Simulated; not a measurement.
**NbO₂: how the axes shrink under pressure**

NbO₂, P4_2/mnm, a = 4.963 Å, c = 2.919 Å. The structure is a Materials Project entry; whether it is the stable form wasn't checked. The program: PBE, PAW, 420 eV, Γ-centred 8×8×12 mesh on 6 atoms, Gaussian smearing 0.10 eV; no spin polarisation. Cell and atoms are relaxed at each pressure, and no other structure is tried, so the rows at high pressure may lie past a change of phase. y = 100 ln(c/c0) with c0 = 2.9186 Å, so nearly a change in per cent. The pressures are the targets, met within 0.03 GPa.

```
P (GPa) y  100 ln(a/a0)
   -2.0      ?             ?
    0.0   0.00          0.00
    2.0  -0.32         -0.26
    5.0  -0.78         -0.62
   10.0  -1.54         -1.18
   20.0  -2.90         -2.17
   40.0  -5.21         -3.80
```

Task: Fit y = c1 P + c2 P² to the other rows, give the linear compressibility along c, and predict the missing y.

Result: Least squares on the rows shown. y = −0.1605 P + 0.0007564 P². The linear compressibility along c is −c1/100 = 1.60 per TPa, against 1.24 along a from the same fit to the last column (its missing entry is 0.27): the crystal is softer along c at low pressure. At P = -2.0 the fit asked for gives 0.32. The run gave 0.34, so the fit is 0.02 too low, a small miss on the scale of the series.

Spin polarisation was left out, and a magnetic state may lie lower.

Cost: 7 runs of about 7.1 core-minutes in all, on Intel Xeon Platinum 8259CL (Skylake/Cascade Lake) (shared hosts).